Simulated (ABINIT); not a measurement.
# PrTe (Pm-3m) in ABINIT: reference runs

Reference runs on PrTe: the cell as given.

Program: ABINIT 10.8.3 (patched build). These are calculated values, not measurements. Logs are shortened: lines on timing, memory, paths and dates and some standing lists are left out, and cuts for length are marked. The log counts tension as positive stress, the text compression.

## (1) The crystal as given

The structure is cubic, space group Pm-3m (No. 221). Conventional cell: a = 3.908 Å, b = 3.908 Å, c = 3.908 Å, α = 90.00°, β = 90.00°, γ = 90.00°. Pr (site symmetry m-3m) has 8 Te at 3.38 Å as nearest neighbours. Around Te (site symmetry m-3m) lie 8 Pr at 3.38 Å.

The cell comes from a database or a generator and needn't be the stable form of this composition.

## (2) Single point, PBE, collinear spin, ferromagnetic start

Contents of run.abi:

```
# Pseudopotentials
pp_dirpath "./"
pseudos "Pr.GGA_PBE-JTH.xml, Te.GGA_PBE-JTH.xml"

# Structure
acell 7.3842333334 7.3842333334 7.3842333334
rprim
     1.0000000000     0.0000000000     0.0000000000
     0.0000000000     1.0000000000     0.0000000000
     0.0000000000     0.0000000000     1.0000000000
ntypat 2
znucl 59 52
natom 2
typat 1 2
xred
     0.0000000000     0.0000000000     0.0000000000
     0.5000000000     0.5000000000     0.5000000000

# Plane-wave basis
ecut 20.0
pawecutdg 40.0

# k points
kptopt 1
ngkpt 7 7 7
nshiftk 1
shiftk 0.0 0.0 0.0

# Exchange and correlation
ixc 11

# Bands and occupations
nband 17
occopt 3
tsmear 0.00183747

# Spin
nsppol 2
spinat
     0.0000000000     0.0000000000     2.0000000000
     0.0000000000     0.0000000000     0.0000000000

# SCF cycle
nstep 100
tolvrs 1.0e-9

# Output
iomode 3
prtwf 0
prteig 0
prtebands 0
prtden 1
prtvha 1
prtvclmb 1
prtpot 1
```

Potentials or basis: JTH PAW PBE v2.0.

Launch:

```sh
$ abinit run.abi > log 2>&1
```

run.abo:

```text
.Version 10.8.3 of ABINIT
 Symmetries : space group Pm -3 m (#221); Bravais cP (primitive cubic)
================================================================================
 Values of the parameters that define the memory need of the present run
     intxc =       0    ionmov =       0      iscf =      17    lmnmax =      32
     lnmax =       8     mgfft =      30  mpssoang =       4    mqgrid =    3001
     natom =       2  nloc_mem =       2    nspden =       2   nspinor =       1
    nsppol =       2      nsym =      48    n1xccc =       1    ntypat =       2
    occopt =       3   xclevel =       2
       mpw =        1743          nfft =       27000          nkpt =          20
 PAW method is used; the additional fine FFT grid is defined by:
   mgfftf=        45    nfftf =     91125
================================================================================
================================================================================

--------------------------------------------------------------------------------
------------- Echo of variables that govern the present computation ------------
--------------------------------------------------------------------------------
 -outvars: echo values of preprocessed input variables --------
            acell      7.3842333334E+00  7.3842333334E+00  7.3842333334E+00 Bohr
              amu      1.40907650E+02  1.27600000E+02
             ecut      2.00000000E+01 Hartree
              ixc          11
         kptrlatt        7    0    0      0    7    0      0    0    7
          kptrlen      5.16896333E+01
            natom           2
            nband          17
            ngfft          30      30      30
          ngfftdg          45      45      45
             nkpt          20
           nspden           2
           nsppol           2
            nstep         100
             nsym          48
           ntypat           2
           occopt           3
        pawecutdg      4.00000000E+01 Hartree
         pawxcdev           0
        prtebands           0
           prteig           0
           prtpot           1
         prtvclmb           1
           prtvha           1
            prtwf           0
          spgroup         221
           spinat      0.0000000000E+00  0.0000000000E+00  2.0000000000E+00
                       0.0000000000E+00  0.0000000000E+00  0.0000000000E+00
           tolvrs      1.00000000E-09
           tsmear      1.83747000E-03 Hartree
            typat      1  2
           useylm           1
           xangst      0.0000000000E+00  0.0000000000E+00  0.0000000000E+00
                       1.9537839987E+00  1.9537839987E+00  1.9537839987E+00
            xcart      0.0000000000E+00  0.0000000000E+00  0.0000000000E+00
                       3.6921166667E+00  3.6921166667E+00  3.6921166667E+00
             xred      0.0000000000E+00  0.0000000000E+00  0.0000000000E+00
                       5.0000000000E-01  5.0000000000E-01  5.0000000000E-01
            znucl       59.00000   52.00000

================================================================================

 chkinp: Checking input parameters for consistency.

================================================================================
== DATASET  1 ==================================================================

--- !DatasetInfo
iteration_state: {dtset: 1, }
dimensions: {natom: 2, nkpt: 20, mband: 17, nsppol: 2, nspinor: 1, nspden: 2, mpw: 1743, }
cutoff_energies: {ecut:  20.0, pawecutdg:  40.0, }
electrons: {nelect:   1.90000000E+01, charge:   0.00000000E+00, occopt:   3.00000000E+00, tsmear:   1.83747000E-03, }
meta: {optdriver: 0, ionmov: 0, optcell: 0, iscf: 17, paral_kgb: 0, }
...

 Exchange-correlation functional for the present dataset will be:
  GGA: Perdew-Burke-Ernzerhof functional - ixc=11
  J.P.Perdew, K.Burke, M.Ernzerhof, PRL 77, 3865 (1996)

 Real(R)+Recip(G) space primitive vectors, cartesian coordinates (Bohr,Bohr^-1):
 R(1)=  7.3842333  0.0000000  0.0000000  G(1)=  0.1354237  0.0000000  0.0000000
 R(2)=  0.0000000  7.3842333  0.0000000  G(2)=  0.0000000  0.1354237  0.0000000
 R(3)=  0.0000000  0.0000000  7.3842333  G(3)=  0.0000000  0.0000000  0.1354237
 Unit cell volume ucvol=  4.0263937E+02 bohr^3
 Angles (23,13,12)=  9.00000000E+01  9.00000000E+01  9.00000000E+01 degrees

 Coarse grid specifications (used for wave-functions):
[... 87 lines left out ...]
convergence: {deltae:  3.126E-11, res2:  6.198E-10, residm:  1.379E-04, diffor: null, }
etotal    :  -5.62474504E+01
entropy   :   0.00000000E+00
fermie    :  -1.84892616E-02
cartesian_stress_tensor: # hartree/bohr^3
- [  6.99190010E-06,   0.00000000E+00,   0.00000000E+00, ]
- [  0.00000000E+00,   6.99190010E-06,   0.00000000E+00, ]
- [  0.00000000E+00,   0.00000000E+00,   6.99190010E-06, ]
pressure_GPa:  -2.0571E-01
xred      :
- [  0.0000E+00,   0.0000E+00,   0.0000E+00, Pr]
- [  5.0000E-01,   5.0000E-01,   5.0000E-01, Te]
cartesian_forces: # hartree/bohr
- [ -0.00000000E+00,  -0.00000000E+00,  -0.00000000E+00, ]
- [ -0.00000000E+00,  -0.00000000E+00,  -0.00000000E+00, ]
force_length_stats: {min:   0.00000000E+00, max:   0.00000000E+00, mean:   0.00000000E+00, }
...

 Integrated electronic and magnetization densities in atomic spheres:
 ------------------------------------------------------------------------------------------------------------
 Radius=ratsph(iatom), smearing ratsm=  0.0000. Diff(up-dn)=approximate z local magnetic moment.
    Atom    Radius    up_density   dn_density  Total(up+dn)  Diff(up-dn)
    1 Pr   2.51742     6.314253     3.863387     10.177640     2.450867
    2 Te   2.31107     1.553369     1.620174      3.173543    -0.066804
 ------------------------------------------------------------------------------------------------------------
  Sum:                 7.867623     5.483560     13.351183     2.384062
 Total magnetization (from the atomic spheres):                2.384062
 Total magnetization (exact up - dn):                          2.949221

================================================================================

 ----iterations are completed or convergence reached----

 Mean square residual over all n,k,spin=   46.749E-08; max=  13.787E-05
 reduced coordinates (array xred) for    2 atoms
       0.000000000000      0.000000000000      0.000000000000
       0.500000000000      0.500000000000      0.500000000000
 rms dE/dt=  0.0000E+00; max dE/dt=  0.0000E+00; dE/dt below (all hartree)
    1       0.000000000000      0.000000000000      0.000000000000
    2       0.000000000000      0.000000000000      0.000000000000

 cartesian coordinates (angstrom) at end:
    1      0.00000000000000     0.00000000000000     0.00000000000000
    2      1.95378399868732     1.95378399868732     1.95378399868732

 cartesian forces (hartree/bohr) at end:
    1     -0.00000000000000    -0.00000000000000    -0.00000000000000
    2     -0.00000000000000    -0.00000000000000    -0.00000000000000
 frms,max,avg= 0.0000000E+00 0.0000000E+00   0.000E+00  0.000E+00  0.000E+00 h/b

 cartesian forces (eV/Angstrom) at end:
    1     -0.00000000000000    -0.00000000000000    -0.00000000000000
    2     -0.00000000000000    -0.00000000000000    -0.00000000000000
 frms,max,avg= 0.0000000E+00 0.0000000E+00   0.000E+00  0.000E+00  0.000E+00 e/A
 length scales=  7.384233333400  7.384233333400  7.384233333400 bohr
              =  3.907567997375  3.907567997375  3.907567997375 angstroms
 Fermi (or HOMO) energy (hartree) =  -0.01849   Average Vxc (hartree)=  -0.37294
 Magnetization (Bohr magneton)=  2.94921391E+00
 Total spin up =  1.09746070E+01   Total spin down =  8.02539305E+00
 Eigenvalues (hartree) for nkpt=  20  k points, SPIN UP:
 kpt#   1, nband= 17, wtk=  0.00292, kpt=  0.0000  0.0000  0.0000 (reduced coord)
  -1.35403   -0.68949   -0.68949   -0.68949   -0.46748   -0.07416   -0.07416   -0.07416
  -0.06876   -0.06876   -0.02325    0.00029    0.00029    0.00029    0.00050    0.00050
   0.00050
      occupation numbers for kpt#   1
   1.00000    1.00000    1.00000    1.00000    1.00000    1.00000    1.00000    1.00000
   1.00000    1.00000    0.93012    0.00004    0.00004    0.00004    0.00003    0.00003
   0.00003
 prteigrs : prtvol=0 or 1, do not print more k-points.

 Eigenvalues (hartree) for nkpt=  20  k points, SPIN DOWN:
 kpt#   1, nband= 17, wtk=  0.00292, kpt=  0.0000  0.0000  0.0000 (reduced coord)
  -1.31015   -0.65249   -0.65249   -0.65249   -0.46690   -0.06724   -0.06724   -0.06724
  -0.03118   -0.03118    0.03486    0.03486    0.03486    0.05558    0.06500    0.06500
   0.06500
      occupation numbers for kpt#   1
   1.00000    1.00000    1.00000    1.00000    1.00000    1.00000    1.00000    1.00000
   0.99900    0.99900    0.00000    0.00000    0.00000    0.00000    0.00000    0.00000
   0.00000
 prteigrs : prtvol=0 or 1, do not print more k-points.

--- !EnergyTerms
iteration_state     : {dtset: 1, }
comment             : Components of total free energy in Hartree
kinetic             :  1.33316491857200E+01
hartree             :  9.66274316045881E+00
xc                  : -1.06272108868202E+01
Ewald energy        : -4.78552046440058E+01
psp_core            :  8.13990929959921E+00
local_psp           : -2.66235108697283E+01
PAW spherical_terms : -2.27346067247201E+00
internal            : -5.62450854272482E+01
'-kT*entropy'       : -2.36901943597376E-03
total_energy        : -5.62474544466842E+01
total_energy_eV     : -1.53057120830195E+03
...

--- !EnergyTermsDC
iteration_state     : {dtset: 1, }
comment             : '"Double-counting" decomposition of free energy'
band_energy         : -8.47570254137635E+00
Ewald energy        : -4.78552046440058E+01
psp_core            :  8.13990929959921E+00
xc_dc               : -9.29886262656079E+00
PAW spherical_terms :  1.24477910554716E+00
internal            : -5.62450814067966E+01
'-kT*entropy'       : -2.36901943597376E-03
total_energy_dc     : -5.62474504262325E+01
total_energy_dc_eV  : -1.53057109889988E+03
...

--- !EnergyTermsWithPAWCore
iteration_state     : {dtset: 1, }
comment             : 'Components of total free energy, including PAW core contributions'
Total energy        : -1.60322282055626E+04
Total energy DC     : -1.60322282015422E+04
Total energy (eV)   : -4.36259154085275E+05
Total energy DC (eV): -4.36259153975873E+05
...

 Cartesian components of stress tensor (hartree/bohr^3)
  sigma(1 1)=  6.99190010E-06  sigma(3 2)=  0.00000000E+00
  sigma(2 2)=  6.99190010E-06  sigma(3 1)=  0.00000000E+00
  sigma(3 3)=  6.99190010E-06  sigma(2 1)=  0.00000000E+00

-Cartesian components of stress tensor (GPa)         [Pressure= -2.0571E-01 GPa]
- sigma(1 1)=  2.05708803E-01  sigma(3 2)=  0.00000000E+00
- sigma(2 2)=  2.05708803E-01  sigma(3 1)=  0.00000000E+00
- sigma(3 3)=  2.05708803E-01  sigma(2 1)=  0.00000000E+00

== END DATASET(S) ==============================================================
================================================================================

 -outvars: echo values of variables after computation  --------
            acell      7.3842333334E+00  7.3842333334E+00  7.3842333334E+00 Bohr
           etotal     -5.6247450426E+01
            fcart     -0.0000000000E+00 -0.0000000000E+00 -0.0000000000E+00
                      -0.0000000000E+00 -0.0000000000E+00 -0.0000000000E+00
           strten      6.9919001012E-06  6.9919001012E-06  6.9919001012E-06
                       0.0000000000E+00  0.0000000000E+00  0.0000000000E+00
           xangst      0.0000000000E+00  0.0000000000E+00  0.0000000000E+00
                       1.9537839987E+00  1.9537839987E+00  1.9537839987E+00
             xred      0.0000000000E+00  0.0000000000E+00  0.0000000000E+00
                       5.0000000000E-01  5.0000000000E-01  5.0000000000E-01
 Calculation completed.
```

It took 91 s on 1 thread of Arm Neoverse V1, shared host; peak memory 0.19 GiB.

What came out:

```yaml
Free_energy: -1530.5711 eV
Pressure: -0.2 GPa
Band_gap_on_the_k_mesh: none (metal or under the smearing width)
Net_moment: 2.95 μB per cell
Site_moments: Pr +2.45; Te -0.07 μB
Valence_electrons_inside_the_program's_atomic_spheres: Pr 10.18; Te 3.17
```

Levels at points of the mesh, in eV from the Fermi level:
Spin up:
```
           k point  band 8  band 9  band 10  band 11  band 12  band 13  band 14  band 15
(0.00, 0.00, 0.00)   -1.51   -1.37    -1.37    -0.13     0.51     0.51     0.51     0.52
```
Spin down:
```csv
k point,band 4,band 5,band 6,band 7,band 8,band 9,band 10,band 11,band 12,band 13
"(0.00, 0.00, 0.00)",-17.25,-12.20,-1.33,-1.33,-1.33,-0.35,-0.35,1.45,1.45,1.45
```

Caveat: the magnetic or orbital state may not be the lowest; spin-orbit coupling is left out, which moves the levels of the heavy elements; without U or exact exchange the f levels are misplaced, which can close gaps and shift moments and volumes.

## (3) Single point, PBE, collinear spin, ferromagnetic start

Contents of run.py:

```python
import json, os
import numpy as np
from ase.units import GPa
from ase.calculators.abinit import Abinit, AbinitProfile
from ase import Atoms

atoms = Atoms(['Pr', 'Te'],
              cell=[[3.907568, 0.0, 0.0], [0.0, 3.907568, 0.0], [0.0, 0.0, 3.907568]],
              scaled_positions=[[0.0, 0.0, 0.0], [0.5, 0.5, 0.5]],
              pbc=True)
atoms.set_initial_magnetic_moments([2.0, 0.0])

profile = AbinitProfile(command='abinit', pp_paths=[os.path.abspath('pseudos')])
params = dict(
    pps='pawxml', xc='PBE',
    ecut=544.2277,
    pawecutdg=1088.4554,
    kptopt=1,
    ngkpt=[7, 7, 7],
    nshiftk=1,
    shiftk=[0.0, 0.0, 0.0],
    ixc=11,
    nband=17,
    occopt=3,
    tsmear=0.05,
    nstep=100,
    tolvrs=1e-09,
    prtwf=0,
    prtden=0,
)

atoms.calc = Abinit(profile=profile, directory='run', **params)
energy = atoms.get_potential_energy()
forces = atoms.get_forces()
stress = atoms.get_stress()
print(f'energy {energy:.6f} eV')
print('forces (eV/A)')
print(np.round(forces, 5))
print('stress (GPa, Voigt, tension positive)', np.round(stress / GPa, 4))
json.dump(dict(energy=energy, forces=forces.tolist(), stress=stress.tolist(), cell=atoms.cell.tolist(), frac=atoms.get_scaled_positions(wrap=False).tolist()), open('results.json', 'w'))
```

Potentials or basis: JTH PAW PBE v2.0.

Launch:

```sh
$ python run.py
```

Wall time 91 s (1 thread of Arm Neoverse V1, shared host); peak memory 0.17 GiB.

The run converged. Its results:

- Free energy: -1530.5711 eV
- Pressure: -0.2 GPa
- Band gap on the k mesh: none (metal or under the smearing width)
- Net moment: 2.95 μB per cell
- Site moments: Pr +2.45; Te -0.07 μB
- Valence electrons inside the program's atomic spheres: Pr 10.18; Te 3.17

Levels at points of the mesh, in eV from the Fermi level:
Spin up:
```
           k point  band 7  band 8  band 9  band 10  band 11  band 12  band 13  band 14  band 15  band 16
(0.00, 0.00, 0.00)   -1.51   -1.51   -1.37    -1.37    -0.13     0.51     0.51     0.51     0.52     0.52
```
Spin down:
| k point | band 5 | band 6 | band 7 | band 8 | band 9 | band 10 | band 11 | band 12 |
| --- | --- | --- | --- | --- | --- | --- | --- | --- |
| (0.00, 0.00, 0.00) | -12.20 | -1.33 | -1.33 | -1.33 | -0.35 | -0.35 | 1.45 | 1.45 |

Caveat: the magnetic or orbital state may not be the lowest; spin-orbit coupling is left out, which moves the levels of the heavy elements; without U or exact exchange the f levels are misplaced, which can close gaps and shift moments and volumes. The state reached can hang on the start; a lower one may exist.
